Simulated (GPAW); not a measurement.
# CuO (Cccm) in GPAW: single point with PBE

Aim: the single point of CuO with PBE.

All numbers are computed with GPAW 26.7.0; they aren't measurements. Logs are shortened: lines on timing, memory, paths and dates and some standing lists are left out, and cuts for length are marked. The log counts tension as positive stress, the text compression.

## 1. The undisturbed crystal

It takes space group Cccm (No. 66, orthorhombic). Conventional cell: a = 3.982 Å, b = 4.307 Å, c = 5.156 Å, α = 90.00°, β = 90.00°, γ = 90.00°. Cu (site symmetry 2/m) has 4 O at 1.95 Å as nearest neighbours. O (site symmetry 222) has 4 Cu at 1.95 Å as nearest neighbours.

Measurements of this composition are mostly on another form, of space group No. 15.

## 2. Single point, PBE (atoms moved at random, drawn with an rms of 0.05 Å)

File run.py:

```python
from ase import Atoms
from ase.dft.bandgap import bandgap
from ase.io import write
from ase.units import GPa
from gpaw import GPAW, PW

atoms = Atoms(['Cu', 'Cu', 'O', 'O'],
              cell=[[1.990968, -2.15355, 0.0],
                    [1.990968, 2.15355, 0.0],
                    [0.0, 0.0, 5.155928]],
              scaled_positions=[[0.501391, -0.00792, -0.003099],
                                [-0.001827, 0.488699, 0.493582],
                                [0.494269, 0.507184, 0.252127],
                                [0.508504, 0.500442, 0.741345]],
              pbc=True)

calc = GPAW(mode=PW(800),
            xc='PBE',
            kpts={'size': (9, 9, 5), 'gamma': True},
            occupations={'name': 'fermi-dirac', 'width': 0.05},
            nbands=33,
            convergence={'density': 1e-05, 'energy': 1e-05},
            maxiter=150,
            txt='gpaw.txt')
atoms.calc = calc
energy = atoms.get_potential_energy()
forces = atoms.get_forces()
stress = atoms.get_stress()
calc.write('gs.gpw')
write('result.traj', atoms)
print(f'Energy: {energy:.6f} eV')
print('Forces (eV/A):')
print(forces.round(4))
print('Stress (GPa):', (stress / GPa).round(3))
print('Fermi level:', round(calc.get_fermi_level(), 4), 'eV')
print(f'Gap: {bandgap(calc)[0]:.4f} eV, direct: {bandgap(calc, direct=True)[0]:.4f} eV')
```

Potentials or basis: GPAW PAW data sets (gpaw-data 1.2.1), pw.

Command:

```bash
$ OMP_NUM_THREADS=1 python run.py
```

gpaw.txt:

```text
__  _  _
 | _ |_)|_||  |
 |__||  | ||/\| - 26.7.0

Input parameters:
  mode=PW(ecut=800.0),
  convergence={'density': 1e-05, 'energy': 1e-05},
  kpts=MonkhorstPack(size=(9, 9, 5), gamma=True),
  maxiter=150,
  nbands=33,
  occupations=Occupations(name='fermi-dirac', width=0.05),
  xc=XC(name='PBE')

Diagonalizing LCAO Hamiltonian
Converting LCAO to pw mode

        CuO

          O

       Cu

Atoms  # Å, Bohr magnetons
|   | symbol |        x |         y |         z |    initial magnetic moments |
|---|--------|----------|-----------|-----------|-----------------------------|
| 0 |     Cu | 0.982485 | -1.096827 | -0.015978 | ( 0.0000,  0.0000,  0.0000) |
| 1 |     Cu | 0.969347 |  1.056372 |  2.544873 | ( 0.0000,  0.0000,  0.0000) |
| 2 |      O | 1.993861 |  0.027813 |  1.299949 | ( 0.0000,  0.0000,  0.0000) |
| 3 |      O | 2.008779 | -0.017362 |  3.822321 | ( 0.0000,  0.0000,  0.0000) |

Unit cell  # Å
| periodic |        x |         y |        z |  lengths |    angles |
|----------|----------|-----------|----------|----------|-----------|
|      yes | 1.990968 | -2.153550 | 0.000000 | 2.932871 | 90.000000 |
|      yes | 1.990968 |  2.153550 | 0.000000 | 2.932871 | 90.000000 |
|      yes | 0.000000 |  0.000000 | 5.155928 | 5.155928 | 94.492917 |

Number of symmetries: 1
Symmetry operations  # r_c * U_cc + t_c -> r_c
|   | kind |            matrix            |
|---|------|------------------------------|
| 0 |  E   |  1, 0, 0,  0, 1, 0,  0, 0, 1 |

BZ-sampling:
  Number of BZ points: 405
  Number of IBZ points: 203

  Monkhorst-Pack size: [9, 9, 5]
  Monkhorst-Pack shift: [0, 0, 0]

K-points  # in reciprocal-cell coordinates
|     |                                coordinates |     weight |
|-----|--------------------------------------------|------------|
|   0 | (  0.00000000,   0.00000000,   0.00000000) | 0.00246914 |
|   1 | (  0.00000000,   0.00000000,   0.20000000) | 0.00493827 |
|   2 | (  0.00000000,   0.00000000,   0.40000000) | 0.00493827 |
|   3 | (  0.00000000,   0.11111111,  -0.40000000) | 0.00493827 |
|   4 | (  0.00000000,   0.11111111,  -0.20000000) | 0.00493827 |
|   5 | (  0.00000000,   0.11111111,   0.00000000) | 0.00493827 |
|   6 | (  0.00000000,   0.11111111,   0.20000000) | 0.00493827 |
|   7 | (  0.00000000,   0.11111111,   0.40000000) | 0.00493827 |
|   8 | (  0.00000000,   0.22222222,  -0.40000000) | 0.00493827 |
|   9 | (  0.00000000,   0.22222222,  -0.20000000) | 0.00493827 |
| ... |                                            |            |
| 202 | (  0.44444444,   0.44444444,   0.40000000) | 0.00493827 |

Plane wave coefficients: 2289
Cutoff: 800.0 eV

Spin-components: 1 (collinear spins)
Bands:           33
Projectors:      22
Spin-degeneracy: 2
Datatype:        complex128

Parallelization:
  kpt:    1
  domain: 1
  band:   1

Density:
  Valence electrons: 34.0
  Components: 1
  Grid points: [20 20 35]
  Charge: 0.0  # |e|

Potential:
  Grid points: [20 20 35]

species:
  Cu:
    name:    Copper
    Z:       29.0
    valence: 11
    core:    18
    charge:  0.0  # [|e|]
    compensation charges:
      type: gauss
      rc: 0.33  # [Å]
      lmax: 2
    cutoffs:
      filter: 2.06  # [Å]
      core: 2.43  # [Å]
    projectors
    | kind |    occ | energy [eV] | rcut [Å] |
    |------|--------|-------------|----------|
    |   4s |  1.000 |      -4.609 |    1.164 |
    |   4p |  0.000 |      -0.698 |    1.164 |
    |   3d | 10.000 |      -5.039 |    1.058 |
    |    s |        |      22.603 |    1.164 |
    |    p |        |      26.513 |    1.164 |
    |    d |        |      22.172 |    1.058 |

    Using partial waves for Cu as LCAO basis

  O:
    name:    Oxygen
    Z:       8.0
    valence: 6
    core:    2
    charge:  0.0  # [|e|]
    compensation charges:
      type: gauss
      rc: 0.21  # [Å]
      lmax: 2
    cutoffs:
      filter: 1.17  # [Å]
      core: 0.83  # [Å]
    projectors
    | kind |    occ | energy [eV] | rcut [Å] |
    |------|--------|-------------|----------|
    |   2s |  2.000 |     -23.961 |    0.688 |
    |   2p |  4.000 |      -9.029 |    0.598 |
    |    s |        |       3.251 |    0.688 |
    |    p |        |      18.182 |    0.598 |
    |    d |        |       0.000 |    0.619 |

    Using partial waves for O as LCAO basis

Reference energy: -94124.608285  # eV

eigensolver:
  PPCG
  Converge bands: occupied
  niter=2

density mixing:
  MSR1-Mixer
  Pratt-step length: 0.05
  Maximum mixing coefficient: 0.75
  Old densities: 10
  SVD Regularization: 0.005
  Good broyden scale: 1.0
  Trust region scale: 1.0
  Backstep threshold: 4.0
  History deletion threshold: 6.0
  Fourier metric: weight=20.0, sigma=0.015

occupation numbers:
  Fermi-Dirac:
    width: 0.0500  # eV

poisson solver:
  ecut: 6400.0  # eV

xc functional:
  name: PBE with 2 nearest neighbor stencil

convergence criteria:
[... 6 lines left out ...]
|iter     | |      energy | eigst |  dens |
|---------|-|-------------|-------|-------|
|iter:   1| |  -26.253869 | +0.21 |       |
|iter:   2| |  -23.634637 | -1.76 | -0.88 |
|iter:   3| |  -24.825737 | -0.82 | -0.98 |
|iter:   4| |  -21.536220 | -1.87 | -0.99 |
|iter:   5| |  -20.096185 | -1.80 | -1.18 |
|iter:   6| |  -19.988987 | -2.93 | -1.51 |
|iter:   7| |  -20.048772 | -2.77 | -1.78 |
|iter:   8| |  -19.965512 | -2.83 | -1.74 |
|iter:   9| |  -19.960404 | -4.27 | -2.42 |
|iter:  10| |  -19.960510 | -5.75 | -3.21 |
|iter:  11| |  -19.960416c| -5.90 | -3.25 |
|iter:  12| |  -19.960414c| -7.03 | -4.09 |
|iter:  13| |  -19.960415c| -8.21c| -4.36 |
|iter:  14| |  -19.960415c| -8.80c| -4.79 |
|iter:  15| |  -19.960415c| -8.09c| -5.00c|

Converged in 15 steps
Energy contributions relative to reference atoms: (reference = -94124.608285)

Energy contributions:
  Kinetic:          -3.443341
  Coulomb:          -3.267708
  Zero:              0.639662
  External:          0.000000
  Xc:              -13.879036
  Entropy:          -0.019983
  Spinorbit:         0.000000
  ----------------------------
  Free energy:     -19.970407
  Extrapolated:    -19.960415

dipole moment: (8.477814, -0.157775, 10.971831)  # |e|*Ang

Fermi level: 5.644
Eigenvalues  # (at kpt = [0.000, 0.000, 0.000])
| band index |      eig [eV] | occ [0-2] |
|------------|---------------|-----------|
|          0 |       -14.118 |     2.000 |
|        ... |               |           |
|          8 |         2.452 |     2.000 |
|          9 |         2.678 |     2.000 |
|         10 |         3.082 |     2.000 |
|         11 |         3.253 |     2.000 |
|         12 |         3.300 |     2.000 |
|         13 |         3.336 |     2.000 |
[... 8 lines left out ...]
|         22 |        20.124 |     0.000 |
|         23 |        20.294 |     0.000 |
|        ... |               |           |
|         32 |        29.980 |     0.000 |

No gap
No difference between direct/indirect transitions

Forces  # eV/Ang
|        x |        y |        z |
|----------|----------|----------|
|  0.31733 |  0.34213 | -0.09735 |  # Cu   0
|  0.18941 |  0.05925 |  0.27717 |  # Cu   1
| -0.18815 | -0.33622 | -0.55977 |  # O    2
| -0.31863 | -0.06519 |  0.38003 |  # O    3

Stress tensor  # eV/Ang^3
|         x |         y |         z |
|-----------|-----------|-----------|
| -0.023219 |  0.007097 |  0.007049 |
|  0.007097 | -0.018936 | -0.002923 |
|  0.007049 | -0.002923 | -0.027210 |

# Writing to gs.gpw (mode='')
```

Run time: 5.1 min. Hardware: 1 thread of Arm Neoverse V2, shared host; peak memory 0.49 GiB.

Results:

| Quantity | Value |
| --- | --- |
| Free energy | -19.9704 eV |
| Pressure | 3.7 GPa |
| Largest force | 0.680 eV/Å |
| Band gap on the k mesh | none (metal or under the smearing width) |

Forces in eV/Å, atoms in the order of the input:
```
Cu   0.317  0.342 -0.097
Cu   0.189  0.059  0.277
O   -0.188 -0.336 -0.560
O   -0.319 -0.065  0.380
```

Caveat: with this Cu data set, volumes or pressures lay over 1.5 % or 2 GPa off other programs in two to four cells of ten; the run has no spin polarisation; semilocal functionals often make such compounds metallic where correlation or magnetic order opens a gap, which also shifts bond lengths.
